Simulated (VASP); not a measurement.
# TiSe2 (P-3m1) in VASP: a series of runs, part 2 of 2

VASP 6.6.1. The steps go on from the part before.

## 3. Band structure, PBE

The COD entry that gives the cell may itself be a prediction, so a difference from it is no test against experiment.

The input, INCAR:

```
PREC = Accurate
ENCUT = 520
EDIFF = 1E-6
ISMEAR = -1
SIGMA = 0.05
LREAL = F
LASPH = T
NELM = 60
ALGO = Normal
ISIF = 2
LWAVE = F
LCHARG = F
LMAXMIX = 4
GGA = PE
NBANDS = 19
```

The input, KPOINTS:

```
Automatic mesh
0
Gamma
  9 9 5
```

The input, POSCAR:

```
TiSe2
1.0
    3.5360000000      0.0000000000      0.0000000000
   -1.7680000000      3.0622658278      0.0000000000
    0.0000000000      0.0000000000      6.0040000000
Se Ti
2 1
Direct
    0.6666666667      0.3333333333      0.7448000000
    0.3333333333      0.6666666667      0.2552000000
    0.0000000000      0.0000000000      0.0000000000
```

The input, KPOINTS_OPT:

```
path GMKGALHA,LM,KH
10
line-mode
reciprocal
 0.0000000000  0.0000000000  0.0000000000  G
 0.5000000000  0.0000000000  0.0000000000  M

 0.5000000000  0.0000000000  0.0000000000  M
 0.3333333333  0.3333333333  0.0000000000  K

 0.3333333333  0.3333333333  0.0000000000  K
 0.0000000000  0.0000000000  0.0000000000  G

 0.0000000000  0.0000000000  0.0000000000  G
 0.0000000000  0.0000000000  0.5000000000  A

 0.0000000000  0.0000000000  0.5000000000  A
 0.5000000000  0.0000000000  0.5000000000  L

 0.5000000000  0.0000000000  0.5000000000  L
 0.3333333333  0.3333333333  0.5000000000  H

 0.3333333333  0.3333333333  0.5000000000  H
 0.0000000000  0.0000000000  0.5000000000  A

 0.5000000000  0.0000000000  0.5000000000  L
 0.5000000000  0.0000000000  0.0000000000  M

 0.3333333333  0.3333333333  0.0000000000  K
 0.3333333333  0.3333333333  0.5000000000  H
```

Potentials or basis: VASP PAW PBE potentials, release 54 (Se, Ti_sv).

Started as:

```bash
cat potpaw_PBE.54/Se/POTCAR potpaw_PBE.54/Ti_sv/POTCAR > POTCAR
mpirun -np 1 vasp_std > vasp.out
```

OUTCAR:

```text
PREC = Accurate
   ENCUT = 520
   EDIFF = 1E-6
   ISMEAR = -1
   LREAL = F
   LASPH = T
   NELM = 60
   ISIF = 2
   GGA = PE

 ion  position               nearest neighbor table
   1  0.667  0.333  0.745-   3 2.55   3 2.55   3 2.55
   2  0.333  0.667  0.255-   3 2.55   3 2.55   3 2.55
   3  0.000  0.000  0.000-   1 2.55   2 2.55   1 2.55   2 2.55   1 2.55   2 2.55

  LATTYP: Found a hexagonal cell.
 ALAT       =     3.5360000000
 C/A-ratio  =     1.6979638009

  Lattice vectors:

 A1 = (   3.5360000000,   0.0000000000,   0.0000000000)
 A2 = (  -1.7680000000,   3.0622658278,   0.0000000000)
 A3 = (   0.0000000000,   0.0000000000,   6.0040000000)

Analysis of symmetry for initial positions (statically):
=====================================================================
 Subroutine PRICEL returns:
 Original cell was already a primitive cell.

 Routine SETGRP: Setting up the symmetry group for a
 hexagonal supercell.

[... 159 lines left out ...]

 Free energy of the ion-electron system (eV)
  ---------------------------------------------------
  ext. energy  EPLUGINS =         0.00000000
  ---------------------------------------------------
  free energy    TOTEN  =       -18.18200475 eV

  energy without entropy =      -18.17559909  energy(sigma->0) =      -18.17880192

 E-fermi :   4.7975     XC(G=0):  -9.9976

 val. band max:        4.7690637080   @ k =   0.4444   0.0000   0.4000
 cond. band min:       4.8209397243   @ k =   0.0000   0.4444   0.2000
 fundamental gap:      0.0518760162
 Fermi energy:         4.7974658793

 k-point     1 :       0.0000    0.0000    0.0000
  band No.  band energies     occupation
      1     -52.8160      2.00000
      2     -29.0405      2.00000
      3     -29.0319      2.00000
      4     -29.0319      2.00000
      5      -9.1604      2.00000
      6      -7.7320      2.00000
[... 505 lines left out ...]
      6      -7.5637      2.00000
[... 11 lines left out ...]
     18      11.9415      0.00000
     19      12.3396      0.00000

 [... further k-points ...]
[... 5 lines left out ...]
  --------------------------------------------------------------------------------------
  -------------------------------------------------------------------------------------
  Total        0.4632210      0.4632210      0.9517200     -0.0000000      0.0000000      0.0000000
  in kB       11.4157106     11.4157106     23.4543791     -0.0000000      0.0000000      0.0000000
  external PRESSURE =      15.4286001 kB  Pullay stress =       0.0000000 kB

 VOLUME and BASIS-vectors are now :
 -----------------------------------------------------------------------------
  energy-cutoff  :      520.00
  volume of cell :       65.01
      direct lattice vectors                 reciprocal lattice vectors
     3.536000000  0.000000000  0.000000000     0.282805430  0.163277791  0.000000000
    -1.768000000  3.062265828  0.000000000     0.000000000  0.326555582  0.000000000
     0.000000000  0.000000000  6.004000000     0.000000000  0.000000000  0.166555630

 POSITION                                       TOTAL-FORCE (eV/Angst)
 -----------------------------------------------------------------------------------
      1.76800      1.02076      4.47178        -0.000000      0.000000     -0.089603
     -0.00000      2.04151      1.53222         0.000000      0.000000      0.089603
      0.00000      0.00000      0.00000         0.000000      0.000000      0.000000
 -----------------------------------------------------------------------------------
    total drift:                                0.000000     -0.000000     -0.000000

  FREE ENERGIE OF THE ION-ELECTRON SYSTEM (eV)
  ---------------------------------------------------
  free  energy   TOTEN  =       -18.1820047544 eV

  energy  without entropy=      -18.1755990918  energy(sigma->0) =      -18.17880192
```

stdout:

```text
POSCAR found type information on POSCAR SeTi
 POSCAR found :  2 types and       3 ions
 scaLAPACK will be used
 LDA part: xc-table for (Slater+PW92), standard interpolation
 POSCAR, INCAR and KPOINTS ok, starting setup
 FFT: planning ... GRIDC
 FFT: planning ... GRID_SOFT
 FFT: planning ... GRID
 WAVECAR not read
 entering main loop
 Start KPOINTS_OPT (optional k-point list driver)
k-point batch [1-50\90]
k-point batch [51-90\90]
```

Wall time 54 s (1 thread of Intel Xeon 6975P-C (Granite Rapids), shared host); peak memory 0.24 GiB.

What came out:

* Free energy: -18.1820 eV
* Pressure: 1.5 GPa
* Largest force: 0.090 eV/Å
* Band gap along the path: none (metal or under the smearing width)

Forces in eV/Å, atoms in the order of the input:
```
Se   0.000  0.000 -0.090
Se   0.000  0.000  0.090
Ti   0.000  0.000  0.000
```

Stress tensor (GPa, compression positive):
```
1.14 0.00 0.00
0.00 1.14 0.00
0.00 0.00 2.35
```

Levels at the corners of the path, in eV from the Fermi level:
| point | band 8 | band 9 | band 10 | band 11 | band 12 | band 13 | band 14 | band 15 | band 16 | band 17 |
| --- | --- | --- | --- | --- | --- | --- | --- | --- | --- | --- |
| Γ | -2.32 | -2.32 | 0.18 | 0.46 | 0.46 | 0.47 | 0.47 | 0.65 | 3.31 | 3.31 |
| M | -3.77 | -2.76 | -2.71 | -2.29 | -1.39 | 0.10 | 1.35 | 1.74 | 3.20 | 3.63 |
| M | -3.77 | -2.76 | -2.71 | -2.29 | -1.39 | 0.10 | 1.35 | 1.74 | 3.20 | 3.63 |
| K | -3.95 | -3.95 | -2.58 | -2.58 | -2.38 | 1.10 | 1.62 | 1.62 | 2.57 | 2.57 |
| K | -3.95 | -3.95 | -2.58 | -2.58 | -2.38 | 1.10 | 1.62 | 1.62 | 2.57 | 2.57 |
| Γ | -2.32 | -2.32 | 0.18 | 0.46 | 0.46 | 0.47 | 0.47 | 0.65 | 3.31 | 3.31 |
| Γ | -2.32 | -2.32 | 0.18 | 0.46 | 0.46 | 0.47 | 0.47 | 0.65 | 3.31 | 3.31 |
| A | -2.58 | -2.26 | -2.26 | 0.25 | 0.25 | 0.44 | 0.44 | 1.22 | 3.64 | 3.64 |
| A | -2.58 | -2.26 | -2.26 | 0.25 | 0.25 | 0.44 | 0.44 | 1.22 | 3.64 | 3.64 |
| L | -4.56 | -2.71 | -2.50 | -1.21 | -0.99 | -0.16 | 1.34 | 1.71 | 3.09 | 3.86 |
| L | -4.56 | -2.71 | -2.50 | -1.21 | -0.99 | -0.16 | 1.34 | 1.71 | 3.09 | 3.86 |
| H | -4.28 | -3.80 | -3.13 | -2.08 | -2.08 | 1.11 | 1.26 | 1.26 | 3.40 | 3.40 |
| H | -4.28 | -3.80 | -3.13 | -2.08 | -2.08 | 1.11 | 1.26 | 1.26 | 3.40 | 3.40 |
| A | -2.58 | -2.26 | -2.26 | 0.25 | 0.25 | 0.44 | 0.44 | 1.22 | 3.64 | 3.64 |
| L | -4.56 | -2.71 | -2.50 | -1.21 | -0.99 | -0.16 | 1.34 | 1.71 | 3.09 | 3.86 |
| M | -3.77 | -2.76 | -2.71 | -2.29 | -1.39 | 0.10 | 1.35 | 1.74 | 3.20 | 3.63 |
| K | -3.95 | -3.95 | -2.58 | -2.58 | -2.38 | 1.10 | 1.62 | 1.62 | 2.57 | 2.57 |
| H | -4.28 | -3.80 | -3.13 | -2.08 | -2.08 | 1.11 | 1.26 | 1.26 | 3.40 | 3.40 |

Caveat: this functional lacks dispersion, which binds the layers, so the pressure and a relaxed spacing across them are unreliable.

## 4. Band structure, PBE

POSCAR is that of step 3.

The input, INCAR.step1:

```
SYSTEM = TiSe2
PREC = Accurate ; ENCUT = 500
EDIFF = 1E-6 ; ISMEAR = -1
SIGMA = 0.05 ; LREAL = .False.
LASPH = .True. ; NELM = 60
ALGO = Fast ; ISIF = 2
LWAVE = .False. ; LCHARG = .True.
LMAXMIX = 4 ; GGA = PE
NBANDS = 15
```

The input, KPOINTS.step1:

```
regular mesh
0
Gamma
  9 9 5
  0 0 0
```

The input, INCAR.step2:

```
SYSTEM = TiSe2
PREC = Accurate ; ENCUT = 500
EDIFF = 1E-6 ; ISMEAR = 0
SIGMA = 0.05 ; LREAL = .False.
LASPH = .True. ; NELM = 60
ALGO = Fast ; ISIF = 2
LWAVE = .False. ; LCHARG = .False.
LMAXMIX = 4 ; GGA = PE
NBANDS = 15 ; ICHARG = 11
```

The input, KPOINTS.step2:

```
path GMKGALHA,LM,KH
10
line-mode
reciprocal
 0.0000000000  0.0000000000  0.0000000000  G
 0.5000000000  0.0000000000  0.0000000000  M

 0.5000000000  0.0000000000  0.0000000000  M
 0.3333333333  0.3333333333  0.0000000000  K

 0.3333333333  0.3333333333  0.0000000000  K
 0.0000000000  0.0000000000  0.0000000000  G

 0.0000000000  0.0000000000  0.0000000000  G
 0.0000000000  0.0000000000  0.5000000000  A

 0.0000000000  0.0000000000  0.5000000000  A
 0.5000000000  0.0000000000  0.5000000000  L

 0.5000000000  0.0000000000  0.5000000000  L
 0.3333333333  0.3333333333  0.5000000000  H

 0.3333333333  0.3333333333  0.5000000000  H
 0.0000000000  0.0000000000  0.5000000000  A

 0.5000000000  0.0000000000  0.5000000000  L
 0.5000000000  0.0000000000  0.0000000000  M

 0.3333333333  0.3333333333  0.0000000000  K
 0.3333333333  0.3333333333  0.5000000000  H
```

Potentials or basis: VASP PAW PBE potentials, release 54 (Se, Ti).

Started as:

```bash
cat potpaw_PBE.54/Se/POTCAR potpaw_PBE.54/Ti/POTCAR > POTCAR
cp INCAR.step1 INCAR
cp KPOINTS.step1 KPOINTS
mpirun -np 1 vasp_std > vasp.out
cp INCAR.step2 INCAR
cp KPOINTS.step2 KPOINTS
mpirun -np 1 vasp_std > vasp.out
```

Wall time 44 s (1 thread of Intel Xeon 6975P-C (Granite Rapids), shared host); peak memory 0.23 GiB.

Results (log left out):

```
Band gap along the path : none (metal or under the smearing width)
```

Levels at the corners of the path, in eV from the Fermi level:
```tsv
point	band 4	band 5	band 6	band 7	band 8	band 9	band 10	band 11	band 12	band 13
Γ	-2.29	-2.29	0.23	0.43	0.43	0.52	0.52	0.63	3.28	3.28
M	-3.73	-2.73	-2.67	-2.26	-1.35	0.09	1.30	1.69	3.16	3.59
M	-3.73	-2.73	-2.67	-2.26	-1.35	0.09	1.30	1.69	3.16	3.59
K	-3.91	-3.91	-2.55	-2.55	-2.35	1.08	1.58	1.58	2.53	2.53
K	-3.91	-3.91	-2.55	-2.55	-2.35	1.08	1.58	1.58	2.53	2.53
Γ	-2.29	-2.29	0.23	0.43	0.43	0.52	0.52	0.63	3.28	3.28
Γ	-2.29	-2.29	0.23	0.43	0.43	0.52	0.52	0.63	3.28	3.28
A	-2.54	-2.23	-2.23	0.30	0.30	0.42	0.42	1.20	3.60	3.60
A	-2.54	-2.23	-2.23	0.30	0.30	0.42	0.42	1.20	3.60	3.60
L	-4.52	-2.68	-2.47	-1.18	-0.95	-0.16	1.30	1.66	3.05	3.81
L	-4.52	-2.68	-2.47	-1.18	-0.95	-0.16	1.30	1.66	3.05	3.81
H	-4.24	-3.76	-3.10	-2.05	-2.05	1.09	1.23	1.23	3.35	3.35
H	-4.24	-3.76	-3.10	-2.05	-2.05	1.09	1.23	1.23	3.35	3.35
A	-2.54	-2.23	-2.23	0.30	0.30	0.42	0.42	1.20	3.60	3.60
L	-4.52	-2.68	-2.47	-1.18	-0.95	-0.16	1.30	1.66	3.05	3.81
M	-3.73	-2.73	-2.67	-2.26	-1.35	0.09	1.30	1.69	3.16	3.59
K	-3.91	-3.91	-2.55	-2.55	-2.35	1.08	1.58	1.58	2.53	2.53
H	-4.24	-3.76	-3.10	-2.05	-2.05	1.09	1.23	1.23	3.35	3.35
```

Caveat: the log is that of the step along the path at fixed density, whose energy, stress, charges and moments have no meaning; this functional lacks dispersion, which binds the layers, so the pressure and a relaxed spacing across them are unreliable.

## 5. Band structure, vdW-DF

The input, run.py:

```python
from ase.calculators.vasp import Vasp
from ase.dft.bandgap import bandgap
from ase.io import read

atoms = read('POSCAR')
calc = Vasp(
    directory='calc',
    xc='vdw-df',
    pp='PBE',
    setups='recommended',
    prec='Normal',
    encut=520,
    ediff=1e-06,
    ismear=0,
    sigma=0.01,
    lreal=False,
    lasph=True,
    nelm=60,
    algo='Fast',
    isif=2,
    lwave=False,
    lcharg=True,
    lmaxmix=4,
    amix=0.6,
    kpts=[9, 9, 5],
    gamma=True,
    nbands=19,
)
atoms.calc = calc

print('energy (eV):', atoms.get_potential_energy())
print('free energy (eV):', atoms.get_potential_energy(force_consistent=True))
efermi = calc.get_fermi_level()
print('Fermi level (eV):', efermi)
path = atoms.cell.bandpath(npoints=40, eps=1e-4)
print('path:', path.path)
calc.set(kpts=path.kpts, reciprocal=True, icharg=11, isym=0, lcharg=False)
calc.calculate(atoms)
print('gap on the path (eV):', bandgap(calc, efermi=efermi)[0])
print('direct gap on the path (eV):', bandgap(calc, efermi=efermi, direct=True)[0])
```

POSCAR is that of step 4.

Potentials or basis: VASP PAW PBE potentials, release 64 (Se, Ti_sv).

Started as:

```bash
python run.py
```

The log of the run:

```text
<dir> UserWarning: vdW has been enabled, however no location for the vdw_kernel.bindat file has been specified. Set ASE_VASP_VDW environment variable to copy the vdW kernel.
  warnings.warn(
energy (eV): -10.57560191
free energy (eV): -10.57563683
Fermi level (eV): 4.89156904
path: GMKGALHA,LM,KH
gap on the path (eV): 0.0
direct gap on the path (eV): 0.0
```

OUTCAR:

```text
AMIX = 0.600000
   ENCUT = 520.000000
   EDIFF = 1.00e-06
   GGA = RE
   PREC = Normal
   ICHARG = 11
   ISIF = 2
[... 701 lines left out ...]
      1.76800      1.02076      4.47178         0.179838      0.076835     -0.187482
     -0.00000      2.04151      1.53222        -0.179731     -0.076863      0.187460
      0.00000      0.00000      0.00000        -0.000107      0.000029      0.000022
 -----------------------------------------------------------------------------------
    total drift:                               -0.000018      0.000035      0.000104

  FREE ENERGIE OF THE ION-ELECTRON SYSTEM (eV)
  ---------------------------------------------------
  free  energy   TOTEN  =        -9.4236852147 eV

  energy  without entropy=       -9.4232358107  energy(sigma->0) =       -9.42346051

Total vdW correction in eV:      3.8912486
```

INCAR:

```text
AGGAC = 0.000000
AMIX = 0.600000
ENCUT = 520.000000
SIGMA = 0.010000
EDIFF = 1.00e-06
ALGO = Fast
GGA = RE
PREC = Normal
ICHARG = 11
ISIF = 2
ISMEAR = 0
ISYM = 0
LMAXMIX = 4
NBANDS = 19
NELM = 60
LASPH = .TRUE.
LCHARG = .FALSE.
LUSE_VDW = .TRUE.
LWAVE = .FALSE.
LREAL = .FALSE.
```

Run time: 60 s. Hardware: 1 thread of Intel Xeon 6975P-C (Granite Rapids), shared host; peak memory 0.29 GiB.

What came out:

| Property | Result |
| --- | --- |
| Band gap along the path | none (metal or under the smearing width) |

Levels at the corners of the path, in eV from the Fermi level:
| point | band 9 | band 10 | band 11 | band 12 | band 13 | band 14 | band 15 | band 16 |
| --- | --- | --- | --- | --- | --- | --- | --- | --- |
| Γ | -2.41 | 0.08 | 0.37 | 0.37 | 0.38 | 0.38 | 0.61 | 3.17 |
| M | -2.80 | -2.73 | -2.38 | -1.45 | 0.06 | 1.24 | 1.65 | 3.09 |
| K | -3.95 | -2.62 | -2.62 | -2.41 | 1.05 | 1.52 | 1.52 | 2.44 |
| Γ | -2.41 | 0.08 | 0.37 | 0.37 | 0.38 | 0.38 | 0.61 | 3.17 |
| A | -2.35 | -2.35 | 0.15 | 0.15 | 0.37 | 0.37 | 1.18 | 3.48 |
| L | -2.77 | -2.59 | -1.27 | -1.06 | -0.18 | 1.24 | 1.62 | 2.95 |
| H | -3.79 | -3.14 | -2.17 | -2.17 | 1.05 | 1.18 | 1.18 | 3.25 |
| A | -2.35 | -2.35 | 0.15 | 0.15 | 0.37 | 0.37 | 1.18 | 3.48 |
| L | -2.77 | -2.59 | -1.27 | -1.06 | -0.18 | 1.24 | 1.62 | 2.95 |
| M | -2.80 | -2.73 | -2.38 | -1.45 | 0.06 | 1.24 | 1.65 | 3.09 |
| K | -3.95 | -2.62 | -2.62 | -2.41 | 1.05 | 1.52 | 1.52 | 2.44 |
| H | -3.79 | -3.14 | -2.17 | -2.17 | 1.05 | 1.18 | 1.18 | 3.25 |

Caveat: the log is that of the step along the path at fixed density, whose energy, stress, charges and moments have no meaning; the PAW data sets were made with another functional, which shifts forces and pressure a little.

## 6. For comparison

An earlier run on the cell as given: functional PBE; potentials or basis VASP PAW PBE potentials, release 64 (Se, Ti_sv); cutoff 520 eV; k mesh 9 × 9 × 5; occupations fermi-dirac, width 0.05 eV; no spin polarisation.

- Pressure: 1.6 GPa
- Largest force: 0.089 eV/Å
- Band gap on the k mesh: none (metal or under the smearing width)

## 7. Overview

| task | level | potentials or basis | cell | k mesh | cutoff (eV) | smearing | other keys | pressure (GPa) | largest force (eV/Å) |
| --- | --- | --- | --- | --- | --- | --- | --- | --- | --- |
| phonons | PBEsol | VASP PAW PBE potentials, release 64 (Se, Ti_sv) | relaxed | 7 × 7 × 4 | 600 | gaussian 0.02 eV | - | - | - |
| band structure | PBE | VASP PAW PBE potentials, release 54 (Se, Ti_sv) | as given | 9 × 9 × 5 | 520 | fermi-dirac 0.05 eV | - | 1.5 | 0.09 |
| band structure | PBE | VASP PAW PBE potentials, release 54 (Se, Ti) | as given | 9 × 9 × 5 | 500 | fermi-dirac 0.05 eV | - | - | - |
| band structure | vdW-DF | VASP PAW PBE potentials, release 64 (Se, Ti_sv) | as given | 9 × 9 × 5 | 520 | gaussian 0.01 eV | AMIX = 0.6; PREC = Normal | - | - |
| single point | PBE | VASP PAW PBE potentials, release 64 (Se, Ti_sv) | as given | 9 × 9 × 5 | 520 | fermi-dirac 0.05 eV | - | 1.6 | 0.09 |

Alike in all rows: no spin polarisation.

Caveats: this functional lacks dispersion, which binds the layers, so the pressure and a relaxed spacing across them are unreliable (some runs); the PAW data sets were made with another functional, which shifts forces and pressure a little (some runs).

Absolute energies hang on the potentials; compare differences alone.
